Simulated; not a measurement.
The system is FeO.

```
Fe O
1.0
     2.68236   -1.52443    0.00000
     2.68236    1.52443    0.00000
    -0.23431    0.00000    5.26945
Fe O
2 2
Direct
  0.00000 0.00000 0.50000
  0.00000 0.00000 0.00000
  0.33547 0.33547 0.74430
  0.66453 0.66453 0.25570
```

The cell comes from a database or a generator and needn't be the stable form of this composition.

Base run:

```yaml
Program: an electronic-structure code
Functional: PBEsol
Potentials_or_basis: all-electron LAPW, scalar-relativistic
Cutoff: 319 eV (chosen from the basis error)
Basis_error_allowed: 0.002 eV/atom
k_mesh: 10 × 10 × 5
Occupations: fermi-dirac, width 0.05 eV
Spin: collinear spin, ferromagnetic start
Starting_moments: "[3.0, 3.0, 0.0, 0.0] μB"
```

Its results: pressure -20.8 GPa; net moment 0.06 μB per cell; site moments Fe +3.40, -3.37; O +0.01 μB.

Problem. The run is repeated on the same cell with these changes: functional from PBEsol to r2SCAN. What comes out?

Solution. Pressure -13.7 GPa; net moment 8.00 μB per cell; site moments Fe +3.71, +3.62; O +0.29 μB.

Caveats: the starting moments weren't kept (some runs); only a ferromagnetic start was run, and an antiferromagnetic order may lie lower in energy (some runs).

Wall-clock times with 4 atoms in the input: PBEsol band structure, 58 s; r2SCAN band structure, 3.6 min. They ran on 4 threads of Arm Neoverse V2. Each time covers all that its run computed. The hosts were shared with other jobs. The program was a development build.
